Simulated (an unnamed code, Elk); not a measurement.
GaSb: strain and displacement

```xyz
2
Lattice="0.0000 3.0590 3.0590 3.0590 0.0000 3.0590 3.0590 3.0590 0.0000" Properties=species:S:1:pos:R:3 pbc="T T T"
Ga    0.0000    0.0000    0.0000
Sb    4.5885    4.5885    4.5885
```

Atom numbers follow the list: Ga1, Sb2.

The cell is COD entry 9008847, as deposited and not checked against the literature; nothing was relaxed. It differs from other determinations.

Spin–orbit coupling is left out, though it moves levels of the heavy atoms by tenths of an eV or more.

These are results of Elk 11.2.3 with local patches, DFT, PBE, all-electron APW+lo, Dirac cores, scalar-relativistic bands, not measurements.

The runs use a Γ-centred 8×8×8 k mesh, Fermi–Dirac smearing of 0.0272 eV, R·Kmax = 8 on the mean sphere radius, lmax = 10, no spin polarisation; the unnamed code's LAPW agrees with Elk's plain run of this crystal within 0.15 eV in the gap (where the two part, Elk's levels and gaps are left out).

x, y and z are the Cartesian axes of the cell as listed; fractional coordinates follow a strain, and an engineering shear is twice the off-diagonal strain component.

Vzz stands for the principal value of largest size of the field-gradient tensor, whatever its axis.

Spin–orbit coupling is left out, which moves gradients at and beside heavy atoms by some per cent and at worst by a factor of two.

Question: With this change (x and y strained by +1 %, z held), what becomes of the field gradients?

Answer: Vzz in 10²¹ V/m²: Ga1 0 → 0.14 (η = 0.00), Sb2 0 → -0.10 (η = 0.00).

Question: With this change (atom 1 (Ga) moved by (0.0700, 0.0000, 0.0000) Å), what becomes of the field gradients?

Answer: Vzz in 10²¹ V/m²: Ga1 0 → -1.61 (η = 0.91), Sb2 0 → 0.15 (η = 0.24).

Question: With this change (x and y strained by -3 %, z held), what becomes of the field gradients?

Answer: Vzz in 10²¹ V/m²: Ga1 0 → -0.33 (η = 0.00), Sb2 0 → 0.92 (η = 0.00).

Wall-clock times with 2 atoms in the input: unnamed code, 41 s, on one thread of Arm Neoverse V1 or Arm Neoverse V2 (where recorded). Some hosts were shared with other jobs. The unnamed code was a development build.
